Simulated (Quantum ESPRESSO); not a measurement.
# CaMn2P2 (P-3m1) in Quantum ESPRESSO: single point with PBE

Aim: the single point of CaMn2P2 with PBE.

Program: Quantum ESPRESSO 7.5. These are calculated values, not measurements. Logs are shortened: lines on timing, memory, paths and dates and some standing lists are left out, and cuts for length are marked.

**The experiment to reproduce.**

From “First-order transitions at the Neel temperatures of trigonal SrMn2P2 and CaMn2P2 single crystals containing corrugated-honeycomb Mn sublattices”, 2021, arxiv:2105.02394, for a bulk crystal of CaMn2P2: band gap 0.088 ± 0.001 eV (from transport).

How close the calculation comes is told below.

### Step 1. The structure

Symmetry: P-3m1, No. 164, trigonal system. Conventional cell: a = 3.795 Å, b = 3.795 Å, c = 6.782 Å, α = 90.00°, β = 90.00°, γ = 120.00°. Around Mn (site symmetry 3m) lie 4 P at 2.27 to 2.30 Å. Ca (site symmetry -3m) is surrounded by 6 P at 2.91 Å. P (site symmetry 3m) is surrounded by 4 Mn at 2.27 to 2.30 Å.

The cell is a database's computed one.

### Step 2. Single point, PBE, collinear spin, ferromagnetic start

File pw.in:

```
&CONTROL
  calculation = 'scf'
  prefix = 'pwscf'
  outdir = './tmp'
  pseudo_dir = './pseudo'
  tprnfor = .true.
  tstress = .true.
  disk_io = 'nowf'
/
&SYSTEM
  ibrav = 0
  nat = 5
  ntyp = 3
  ecutwfc = 65
  ecutrho = 780
  nbnd = 37
  occupations = 'smearing'
  smearing = 'fd'
  degauss = 0.00367493
  nspin = 2
  starting_magnetization(1) = 0.3667
  starting_magnetization(2) = 0
  starting_magnetization(3) = 0
/
&ELECTRONS
  conv_thr = 1d-09
  electron_maxstep = 120
  mixing_beta = 0.3
/
ATOMIC_SPECIES
Mn    54.9380 mn_pbe_v1.5.uspp.F.UPF
Ca    40.0780 Ca_pbe_v1.uspp.F.UPF
P     30.9738 P.pbe-n-rrkjus_psl.1.0.0.UPF
CELL_PARAMETERS angstrom
   3.7945547274    0.0000000000    0.0000000000
  -1.8972773637    3.2861807900    0.0000000000
   0.0000000000    0.0000000000    6.7817440000
ATOMIC_POSITIONS crystal
Mn     0.6666666667    0.3333333333    0.3833500000
Mn     0.3333333333    0.6666666667    0.6166500000
Ca     0.0000000000    0.0000000000    0.0000000000
P      0.3333333333    0.6666666667    0.2819950000
P      0.6666666667    0.3333333333    0.7180050000
K_POINTS automatic
8 8 4 0 0 0
```

Potentials or basis: SSSP 1.3 efficiency PBE.

Run with:

```
OMP_NUM_THREADS=1 pw.x -in pw.in > pw.out
```

pw.out:

```text
This program is part of the open-source Quantum ESPRESSO suite
     for quantum simulation of materials; please cite
[... 9 lines left out ...]
     --------------------
     sticks:   dense  smooth     PW     G-vecs:    dense   smooth      PW
     Sum        2749     925    265               209909    40469    6299

     Using Slab Decomposition

     bravais-lattice index     =            0
     lattice parameter (alat)  =       7.1707  a.u.
     unit-cell volume          =     570.6769 (a.u.)^3
     number of atoms/cell      =            5
     number of atomic types    =            3
     number of electrons       =        50.00
     number of Kohn-Sham states=           37
     kinetic-energy cutoff     =      65.0000  Ry
     charge density cutoff     =     780.0000  Ry
     scf convergence threshold =      1.0E-09
     mixing beta               =       0.3000
     number of iterations used =            8  plain     mixing
     Exchange-correlation= PBE
                           (   1   4   3   4   0   0   0)

     celldm(1)=   7.170669  celldm(2)=   0.000000  celldm(3)=   0.000000
     celldm(4)=   0.000000  celldm(5)=   0.000000  celldm(6)=   0.000000

     crystal axes: (cart. coord. in units of alat)
               a(1) = (   1.000000   0.000000   0.000000 )
               a(2) = (  -0.500000   0.866025   0.000000 )
               a(3) = (   0.000000   0.000000   1.787231 )

     reciprocal axes: (cart. coord. in units 2 pi/alat)
               b(1) = (  1.000000  0.577350 -0.000000 )
               b(2) = (  0.000000  1.154701  0.000000 )
               b(3) = (  0.000000 -0.000000  0.559525 )

     PseudoPot. # 1 for Mn read from file:
     mn_pbe_v1.5.uspp.F.UPF
     Pseudo is Ultrasoft + core correction, Zval = 15.0
     Generated by new atomic code, or converted to UPF format
     Using radial grid of  859 points,  6 beta functions with:
                l(1) =   0
                l(2) =   0
                l(3) =   1
                l(4) =   1
                l(5) =   2
                l(6) =   2
     Q(r) pseudized with  8 coefficients,  rinner =    0.950   0.950   0.950
                                                       0.950   0.950

     PseudoPot. # 2 for Ca read from file:
     Ca_pbe_v1.uspp.F.UPF
     Pseudo is Ultrasoft + core correction, Zval = 10.0
     Generated by new atomic code, or converted to UPF format
     Using radial grid of  845 points,  6 beta functions with:
                l(1) =   0
                l(2) =   0
                l(3) =   1
                l(4) =   1
                l(5) =   2
                l(6) =   2
     Q(r) pseudized with  8 coefficients,  rinner =    1.500   1.500   1.500
                                                       1.500   1.500

     PseudoPot. # 3 for P  read from file:
     P.pbe-n-rrkjus_psl.1.0.0.UPF
     Pseudo is Ultrasoft + core correction, Zval =  5.0
     Generated using "atomic" code by A. Dal Corso  v.5.1
     Using radial grid of 1147 points,  6 beta functions with:
                l(1) =   0
                l(2) =   0
                l(3) =   1
                l(4) =   1
                l(5) =   2
                l(6) =   2
     Q(r) pseudized with 0 coefficients

     atomic species   valence    mass     pseudopotential
     Mn               15.00    54.93800     Mn( 1.00)
     Ca               10.00    40.07800     Ca( 1.00)
     P                 5.00    30.97380     P ( 1.00)

     Starting magnetic structure
     atomic species   magnetization
     Mn              0.367
     Ca              0.000
     P               0.000

     12 Sym. Ops., with inversion, found

   Cartesian axes

     site n.     atom                  positions (alat units)
         1        Mn     tau(   1) = (   0.5000000   0.2886751   0.6851348  )
         2        Mn     tau(   2) = (  -0.0000000   0.5773503   1.1020957  )
         3        Ca     tau(   3) = (   0.0000000   0.0000000   0.0000000  )
         4        P      tau(   4) = (  -0.0000000   0.5773503   0.5039901  )
         5        P      tau(   5) = (   0.5000000   0.2886751   1.2832404  )

     number of k points=    35  Fermi-Dirac smearing, width (Ry)=  0.0037
                       cart. coord. in units 2pi/alat
        k(    1) = (   0.0000000   0.0000000   0.0000000), wk =   0.0039062
        k(    2) = (   0.0000000   0.0000000   0.1398812), wk =   0.0078125
        k(    3) = (   0.0000000   0.0000000  -0.2797625), wk =   0.0039062
        k(    4) = (   0.0000000   0.1443376   0.0000000), wk =   0.0234375
        k(    5) = (   0.0000000   0.1443376   0.1398812), wk =   0.0234375
        k(    6) = (   0.0000000   0.1443376  -0.2797625), wk =   0.0234375
[... 27 lines left out ...]
        k(   34) = (  -0.1250000   0.3608439  -0.1398812), wk =   0.0468750
        k(   35) = (  -0.1250000   0.5051815  -0.1398812), wk =   0.0468750

     Dense  grid:   209909 G-vectors     FFT dimensions: (  64,  64, 120)

     Smooth grid:    40469 G-vectors     FFT dimensions: (  40,  40,  72)

     Check: negative core charge=   -0.000008
     Generating pointlists ...
     new r_m :   0.2467 (alat units)  1.7691 (a.u.) for type    1
     new r_m :   0.3161 (alat units)  2.2669 (a.u.) for type    2
     new r_m :   0.2467 (alat units)  1.7691 (a.u.) for type    3

     Initial potential from superposition of free atoms

     starting charge      48.9941, renormalised to      50.0000
     Starting wfcs are   44 randomized atomic wfcs

     Self-consistent Calculation

     iteration #  1     ecut=    65.00 Ry     beta= 0.30
     Davidson diagonalization with overlap
     ethr =  1.00E-02,  avg # of iterations =  4.0

     total energy              =    -525.23206778 Ry
     estimated scf accuracy    <       1.64623533 Ry
[... 154 lines left out ...]
     iteration # 17     ecut=    65.00 Ry     beta= 0.30
     Davidson diagonalization with overlap
     ethr =  4.24E-12,  avg # of iterations =  3.7

     Magnetic moment per site  (integrated on atomic sphere of radius R)
     atom   1 (R=0.247)  charge= 12.8536  magn=  1.9014
     atom   2 (R=0.247)  charge= 12.8536  magn=  1.9014
     atom   3 (R=0.316)  charge=  8.3559  magn= -0.0015
     atom   4 (R=0.247)  charge=  2.6912  magn= -0.0806
     atom   5 (R=0.247)  charge=  2.6912  magn= -0.0806

     End of self-consistent calculation

 ------ SPIN UP ------------

          k = 0.0000 0.0000 0.0000 (  5031 PWs)   bands (ev):

   -69.1070 -69.0802 -37.9614 -37.9614 -37.8937 -37.8937 -37.7471 -37.6785
   -29.4249 -10.5198 -10.4176 -10.4176  -1.0065   0.3460   5.8181   7.0029
     7.0029   7.0969   7.3249   7.3249   9.0861   9.0861   9.7994  10.2536
    10.2536  12.4363  12.4363  13.0611  13.4439  13.7887  13.7887  14.6857
    14.6857  14.8610  15.4703  15.4703  15.7589
[... 83 lines left out ...]
   -69.1000 -69.0868 -37.9696 -37.9615 -37.9199 -37.8879 -37.7195 -37.6884
   -29.4113 -10.5786 -10.4796 -10.4531   0.1633   0.7012   5.6663   5.9428
     7.1772   7.5265   7.7802   7.9456   8.7714   8.9691   9.3938   9.5740
     9.9158  10.4358  10.7085  10.7882  11.9598  12.9188  13.6592  14.9448
    15.7670  15.8263  16.1459  16.2846  16.6830

          k = 0.0000-0.5774 0.0000 (  5078 PWs)   bands (ev):

   -69.0978 -69.0889 -37.9709 -37.9610 -37.9245 -37.8870 -37.7129 -37.6925
   -29.4089 -10.6057 -10.4724 -10.4591   0.4609   0.7166   5.6145   5.9844
     7.0278   7.5702   7.8123   8.1286   8.7915   8.9175   9.1429   9.5804
    10.0973  10.1654  10.2601  10.4049  11.1690  12.5332  14.2280  15.8617
    15.8685  16.4570  16.6761  16.8165  17.2247

          k = 0.0000-0.5774 0.1399 (  5054 PWs)   bands (ev):

   -69.0978 -69.0889 -37.9709 -37.9610 -37.9245 -37.8870 -37.7129 -37.6924
   -29.4089 -10.6056 -10.4724 -10.4592   0.4114   0.7812   5.5673   5.8709
     7.0940   7.6120   7.8513   8.0968   8.7648   8.9834   9.1468   9.5142
    10.1038  10.1350  10.2108  10.5287  11.4850  12.7242  13.9176  15.3619
    16.1180  16.1362  16.4698  16.6153  16.9307

          k = 0.0000-0.5774-0.2798 (  5060 PWs)   bands (ev):

   -69.0978 -69.0889 -37.9709 -37.9610 -37.9245 -37.8870 -37.7129 -37.6925
   -29.4089 -10.6054 -10.4725 -10.4592   0.3750   0.8332   5.4979   5.8021
     7.1393   7.6627   7.8852   8.0554   8.7386   9.0332   9.1661   9.4818
    10.1019  10.1170  10.1600  10.5966  12.0188  12.9349  13.3647  15.2757
    15.7197  15.7362  16.4750  16.6124  16.8512
[... 139 lines left out ...]
   -69.1000 -69.0868 -37.9696 -37.9615 -37.9199 -37.8879 -37.7195 -37.6885
   -29.4113 -10.5787 -10.4794 -10.4531   0.1828   0.6618   5.7903   6.1021
     6.9791   7.4751   7.7581   7.9927   8.7904   9.0141   9.2555   9.5236
     9.9508  10.3456  10.8176  10.9781  11.2717  12.6204  14.2149  14.9740
    16.1184  16.3940  16.4630  16.8395  17.2762

          k =-0.1250 0.3608-0.1399 (  5061 PWs)   bands (ev):

   -69.1011 -69.0857 -37.9702 -37.9597 -37.9176 -37.8882 -37.7235 -37.6864
   -29.4129 -10.5495 -10.4847 -10.4588  -0.0032   0.6277   6.0215   6.1795
     7.0168   7.3246   7.6239   7.8665   8.7341   9.0870   9.3581   9.6071
     9.8841  10.4429  10.9709  11.2420  11.5893  12.5885  14.4336  14.6595
    15.9008  15.9936  16.6488  16.9430  17.7825

          k =-0.1250 0.5052-0.1399 (  5049 PWs)   bands (ev):

   -69.0978 -69.0889 -37.9731 -37.9572 -37.9265 -37.8866 -37.7130 -37.6923
   -29.4089 -10.5904 -10.4750 -10.4722   0.4251   0.7458   5.7483   6.0395
     7.0335   7.4175   7.8123   8.0320   8.6507   8.9543   9.1754   9.4905
     9.8046  10.0456  10.4795  10.7688  11.3560  12.5152  14.3649  15.1527
    15.8383  16.4928  16.6937  17.1565  17.3307

 ------ SPIN DOWN ----------

          k = 0.0000 0.0000 0.0000 (  5031 PWs)   bands (ev):

   -66.8347 -66.8054 -35.7428 -35.6674 -35.6455 -35.6455 -35.5698 -35.5698
   -29.4260 -10.5339 -10.4125 -10.4125  -0.9983   0.3431   5.8828   7.8486
     7.9195   7.9195   8.1102   8.1102  10.3645  10.3645  11.6655  11.9142
    11.9142  13.2457  13.5096  13.5096  14.2324  14.6180  14.6180  14.7480
    14.7480  14.9707  15.9553  15.9553  16.5689
[... 83 lines left out ...]
   -66.8270 -66.8126 -35.7385 -35.7157 -35.6548 -35.6084 -35.5733 -35.5635
   -29.4123 -10.5736 -10.4934 -10.4481   0.1471   0.6774   5.9802   6.1893
     7.7838   8.0761   8.2283   8.4454  10.0925  10.1383  10.6359  11.2930
    11.6378  12.0675  12.1902  12.4936  13.0130  13.9705  14.3260  15.3285
    15.9502  16.1685  16.1773  16.7254  17.0977

          k = 0.0000-0.5774 0.0000 (  5078 PWs)   bands (ev):

   -66.8246 -66.8149 -35.7358 -35.7231 -35.6562 -35.6050 -35.5739 -35.5625
   -29.4100 -10.6008 -10.4861 -10.4541   0.4420   0.6874   5.8049   6.3071
     7.5615   7.9743   8.1679   8.6198   9.9072  10.1404  10.7364  11.3240
    11.4212  11.7844  11.9876  12.0328  12.5557  13.6132  14.9664  16.2505
    16.2671  16.4653  16.8564  16.9140  17.5747

          k = 0.0000-0.5774 0.1399 (  5054 PWs)   bands (ev):

   -66.8246 -66.8149 -35.7358 -35.7231 -35.6562 -35.6050 -35.5739 -35.5625
   -29.4100 -10.6006 -10.4862 -10.4541   0.3898   0.7541   5.7857   6.1250
     7.7010   8.0455   8.2245   8.5612  10.0198  10.1090  10.6955  11.0514
    11.7233  11.7828  11.9834  12.0976  12.6934  13.8079  14.6222  15.9180
    16.3381  16.4784  16.5420  16.8425  17.1372

          k = 0.0000-0.5774-0.2798 (  5060 PWs)   bands (ev):

   -66.8246 -66.8149 -35.7358 -35.7231 -35.6562 -35.6050 -35.5739 -35.5625
   -29.4100 -10.6005 -10.4863 -10.4541   0.3519   0.8068   5.7511   5.9954
     7.8066   8.1028   8.3189   8.4643  10.0790  10.1567  10.6887  10.9155
    11.6836  11.7790  12.1358  12.1402  13.0248  14.0531  14.0851  15.8918
    15.9205  16.1246  16.4808  16.8705  17.3276
[... 139 lines left out ...]
   -66.8270 -66.8126 -35.7385 -35.7157 -35.6548 -35.6084 -35.5734 -35.5635
   -29.4123 -10.5738 -10.4932 -10.4481   0.1689   0.6366   6.1195   6.3835
     7.4043   8.0934   8.1427   8.5387  10.1130  10.1531  10.4368  11.3817
    11.6964  12.1066  12.2142  12.4516  12.5412  13.6355  14.9226  15.3322
    16.1592  16.6884  16.7807  17.2268  17.3637

          k =-0.1250 0.3608-0.1399 (  5061 PWs)   bands (ev):

   -66.8283 -66.8114 -35.7396 -35.7107 -35.6552 -35.6094 -35.5741 -35.5637
   -29.4140 -10.5446 -10.4985 -10.4539  -0.0139   0.6060   6.4049   6.5229
     7.3509   7.9305   8.1718   8.3372  10.0238  10.3154  10.5114  11.4636
    11.6779  12.1277  12.3804  12.6768  12.8944  13.6721  14.7302  15.2388
    16.0517  16.2151  16.7732  17.1355  18.1529

          k =-0.1250 0.5052-0.1399 (  5049 PWs)   bands (ev):

   -66.8246 -66.8149 -35.7361 -35.7221 -35.6583 -35.6020 -35.5760 -35.5620
   -29.4100 -10.5855 -10.4864 -10.4696   0.4051   0.7183   6.0082   6.2915
     7.4895   7.8897   8.1957   8.3777   9.9005  10.2489  10.5199  11.0818
    11.6618  11.8581  12.0782  12.3641  12.5826  13.7431  14.9478  15.4715
    16.0966  16.5705  16.9507  17.4174  17.4787

     the Fermi energy is    11.0348 ev

!    total energy              =    -525.68974569 Ry
     estimated scf accuracy    <          5.9E-10 Ry
     smearing contrib. (-TS)   =      -0.00209220 Ry
     internal energy E=F+TS    =    -525.68765349 Ry

     The total energy is F=E-TS. E is the sum of the following terms:
     one-electron contribution =    -340.26428301 Ry
     hartree contribution      =     188.77489272 Ry
     xc contribution           =     -74.02715557 Ry
     ewald contribution        =    -300.17110763 Ry

     total magnetization       =     3.95 Bohr mag/cell
     absolute magnetization    =     4.48 Bohr mag/cell

     convergence has been achieved in  17 iterations

     Forces acting on atoms (cartesian axes, Ry/au):

     atom    1 type  1   force =     0.00000000    0.00000000    0.00121346
     atom    2 type  1   force =     0.00000000    0.00000000   -0.00121346
     atom    3 type  2   force =    -0.00000000    0.00000000    0.00000000
     atom    4 type  3   force =     0.00000000    0.00000000   -0.00015993
     atom    5 type  3   force =     0.00000000    0.00000000    0.00015993

     Total force =     0.001731     Total SCF correction =     0.000057

     Computing stress (Cartesian axis) and pressure

          total   stress  (Ry/bohr**3)                   (kbar)     P=       -2.11
  -0.00001000   0.00000000  -0.00000000           -1.47        0.00       -0.00
   0.00000000  -0.00001000  -0.00000000            0.00       -1.47       -0.00
  -0.00000000  -0.00000000  -0.00002297           -0.00       -0.00       -3.38

=------------------------------------------------------------------------------=
   JOB DONE.
=------------------------------------------------------------------------------=
```

Wall time 7.5 min (1 thread of Arm Neoverse V2, shared host); peak memory 0.97 GiB.

What came out:

| Property | Result |
| --- | --- |
| Free energy | -7152.3734 eV |
| Pressure | -0.2 GPa |
| Largest force | 0.031 eV/Å |
| Band gap on the k mesh | none (metal or under the smearing width) |
| Net moment | 3.95 μB per cell |
| Absolute moment | 4.48 μB per cell |
| Site moments | Mn +1.90; Ca -0.00; P -0.08 μB |
| Valence electrons inside the program's atomic spheres | Mn 12.85; Ca 8.36; P 2.69 |

Forces in eV/Å, atoms in the order of the input:
```
Mn   0.000  0.000  0.031
Mn   0.000  0.000 -0.031
Ca   0.000  0.000  0.000
P    0.000  0.000 -0.004
P    0.000  0.000  0.004
```

Levels at points of the mesh, in eV from the Fermi level:
Spin up:
```csv
k point,band 23,band 24,band 25,band 26,band 27,band 28,band 29,band 30,band 31,band 32
"(0.00, 0.00, 0.00)",-1.24,-0.78,-0.78,1.40,1.40,2.03,2.41,2.75,2.75,3.65
"(0.00, 0.00, -0.50)",-1.24,-0.87,-0.87,0.51,1.52,1.52,2.15,2.15,3.71,3.82
"(0.00, -0.50, 0.00)",-1.89,-1.45,-0.94,-0.87,-0.77,-0.63,0.13,1.50,3.19,4.83
"(0.00, -0.50, -0.50)",-1.87,-1.55,-0.93,-0.92,-0.87,-0.44,0.98,1.90,2.33,4.24
```
Spin down:
```tsv
k point	band 19	band 20	band 21	band 22	band 23	band 24	band 25	band 26	band 27	band 28
(0.00, 0.00, 0.00)	-2.92	-2.92	-0.67	-0.67	0.63	0.88	0.88	2.21	2.47	2.47
(0.00, 0.00, -0.50)	-2.79	-2.79	-0.50	-0.50	0.68	0.68	0.75	1.28	2.11	2.11
(0.00, -0.50, 0.00)	-2.87	-2.41	-1.13	-0.89	-0.30	0.29	0.39	0.75	0.95	1.00
(0.00, -0.50, -0.50)	-2.72	-2.57	-0.96	-0.88	-0.35	-0.12	0.65	0.74	1.10	1.11
```

Caveat: only a ferromagnetic start was run, and an antiferromagnetic order may lie lower in energy.

### Step 3. How close it comes

Step 2. A measured gap of CaMn2P2 is 0.088 eV (from transport; “First-order transitions at the Neel temperatures of trigonal SrMn2P2 and CaMn2P2 single crystals containing corrugated-honeycomb Mn sublattices”, 2021, arxiv:2105.02394); the calculated 0.00 eV misses it by -0.09 eV. The value is that of PBE on a finite k mesh, which can miss the band edges, without temperature or zero-point motion. Semilocal functionals fall short of measured gaps as a rule. The run's magnetic order (collinear spin, ferromagnetic start) needn't be the measured crystal's. The cell is a database's relaxed one, not the measured one, which moves gaps too.
